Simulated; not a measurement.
The system is EuZn2P2.

```
Eu Zn P
1.0
     4.06419    0.00000    0.00000
    -2.03209    3.51969    0.00000
     0.00000    0.00000    6.91073
Eu Zn P
1 2 2
Direct
  0.00000 0.00000 0.00000
  0.33333 0.66667 0.63406
  0.66667 0.33333 0.36594
  0.33333 0.66667 0.27023
  0.66667 0.33333 0.72977
```

The cell is a database's computed one.

Base run:

- Program: an electronic-structure code
- Functional: LDA
- Potentials or basis: all-electron LAPW, scalar-relativistic
- Cutoff: 235 eV (chosen from the basis error)
- Basis error allowed: 0.002 eV/atom
- k mesh: 8 × 8 × 4
- Occupations: fermi-dirac, width 0.05 eV
- Spin: collinear spin, ferromagnetic start
- Starting moments: [7.0, 0.0, 0.0, 0.0, 0.0] μB

Its results: pressure -5.6 GPa; net moment 6.99 μB per cell; site moments Eu +6.82; Zn +0.01; P -0.02 μB; largest force 0.058 eV/Å.

The run is repeated on the same cell with these changes: functional from LDA to r2SCAN. What comes out?

Pressure -0.3 GPa; net moment 7.00 μB per cell; site moments Eu +6.89; Zn +0.00; P -0.03 μB; largest force 0.024 eV/Å.

Caveats: an open f shell can end in a state above the lowest; a cell with one magnetic atom can't hold antiferromagnetic order, which such compounds often take.

Wall-clock times with 5 atoms in the input: LDA band structure, 81 s; r2SCAN band structure, 1.7 min. They ran on 4 threads of Intel Xeon at 2.5 GHz (Skylake/Cascade Lake). This isn't a like-for-like benchmark. The hosts were shared, so the times are rough. The program was a development build.
